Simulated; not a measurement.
**CuO: relaxation of cell and atoms with r2SCAN**

CuO:

```
CELL_PARAMETERS angstrom
4.16094 0.00000 0.00000
0.00000 4.16094 0.00000
0.00000 0.00000 3.88764
ATOMIC_POSITIONS crystal
Cu 0.50000 0.00000 0.50000
Cu 0.00000 0.50000 0.50000
Cu 0.00000 0.00000 0.00000
O 0.00000 0.00000 0.50000
O 0.50000 0.00000 0.00000
O 0.00000 0.50000 0.00000
```

Measurements of this composition are mostly on another form, of space group No. 15.

```json
{
  "Program": "unnamed code",
  "Task": "relaxation of cell and atoms",
  "Functional": "r2SCAN",
  "Potentials or basis": "built-in PAW",
  "Cutoff": "500 eV (not typed: the program's choice for these potentials)",
  "k mesh": "7 × 7 × 7",
  "Occupations": "fermi-dirac, width 0.05 eV",
  "Spin": "no spin polarisation"
}
```

```
Relaxed volume                         : 10.87 Å³/atom
Relaxed cell                           : a = 4.118 Å, b = 4.118 Å, c = 3.848 Å, α = 90.00°, β = 90.00°, γ = 90.00°
Space group after relaxing (to 0.05 Å) : P4/mmm (No. 123)
Energy gained by relaxing              : 5.2 meV/atom
Ionic steps                            : 5
Pressure after relaxing                : 0.0 GPa
Band gap on the k mesh                 : none (metal or under the smearing width)
```

The path:
| step | energy change (eV) | largest force (eV/Å) | volume (Å³) |
| --- | --- | --- | --- |
| 1 | 0.0000 | 0.0000 | 67.31 |
| 2 | -0.0237 | 0.0000 | 66.31 |
| 3 | -0.0333 | 0.0000 | 65.19 |
| 4 | -0.0333 | 0.0000 | 65.25 |
| 5 | -0.0314 | 0.0000 | 65.25 |

Final structure:
```
Cu O
1.0
     4.11793    0.00000    0.00000
     0.00000    4.11793    0.00000
     0.00000    0.00000    3.84785
Cu O
3 3
Direct
  0.50000 0.00000 0.50000
  0.00000 0.50000 0.50000
  0.00000 0.00000 0.00000
  0.00000 0.00000 0.50000
  0.50000 0.00000 0.00000
  0.00000 0.50000 0.00000
```

Levels at points of the mesh, in eV from the Fermi level:
```tsv
k point	band 34	band 35	band 36	band 37	band 38	band 39	band 40	band 41	band 42	band 43
(0.00, 0.00, 0.00)	-1.91	-1.73	-1.71	-1.71	-1.48	-1.37	1.70	6.89	8.42	9.44
```

Run time: 34 s on 2 threads of Intel(R) Xeon(R) Platinum 8259CL CPU @ 2.50GHz (Skylake/Cascade Lake), with other jobs on the host, peak memory 0.62 GiB.

Caveat: the plane-wave basis is chosen anew once the cell has moved, so the energies of steps on either side of that aren't comparable; an odd number of electrons without spin polarisation forces a metal; a magnetic or distorted state may lie lower; the run has no spin polarisation; semilocal functionals often make such compounds metallic where correlation or magnetic order opens a gap, which also shifts bond lengths; the PAW data sets come from PBE, with cores solved anew for the run's functional, which leaves a small shift of forces and pressure. With open d or f shells a metallic result of r2SCAN can be an artefact of self-interaction; +U or a hybrid may open a gap.
